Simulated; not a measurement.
Space group Pm-3m (No. 221). a = 3.212 Å, b = 3.212 Å, c = 3.212 Å, α = 90.00°, β = 90.00°, γ = 90.00°
```csv
atom,site,symmetry,x,y,z
Sc,1b,m-3m,0.5000,0.5000,0.5000
Ir,1a,m-3m,0.0000,0.0000,0.0000
```

Equation of state of this ScIr structure (not necessarily the ground state), with shape and atoms relaxed at each volume where symmetry leaves them free. It has no gap at any of these volumes. Level of theory: DFT r2SCAN, scalar-relativistic, plane waves, PAW.

Settings: cutoff 500 eV, Γ-centred mesh 14×14×14 on the computed 2-atom cell, Gaussian smearing of 0.10 eV; no spin polarisation.

```json
{"V (Å³/atom)": "15.575", "E − E(largest V) (meV/atom)": "6.95", "P (GPa)": "12.75"}
{"V (Å³/atom)": "16.072", "E − E(largest V) (meV/atom)": "-21.61", "P (GPa)": "5.86"}
{"V (Å³/atom)": "16.569", "E − E(largest V) (meV/atom)": "-30.38", "P (GPa)": "-0.01"}
{"V (Å³/atom)": "17.066", "E − E(largest V) (meV/atom)": "-22.35", "P (GPa)": "-5.01"}
{"V (Å³/atom)": "17.564", "E − E(largest V) (meV/atom)": "0.00", "P (GPa)": "-9.25"}
```

Task: Fit a third-order Birch–Murnaghan equation to E(V).

Result: V0 = 16.57 Å³/atom, B0 = 180 GPa, B0' = 4.4.

Spin-orbit coupling is left out, which matters for the bands of heavy elements.

Wall-clock times with 2 atoms in the input, where recorded: r2SCAN single point (4 runs), 4.1 to 5.8 s each; r2SCAN cell relaxation, 22 s. They ran on one thread of Intel Xeon 6975P-C (Granite Rapids). The times give a sense of scale, and aren't a controlled comparison. The hosts were shared, so the times are rough. The program was a development build.
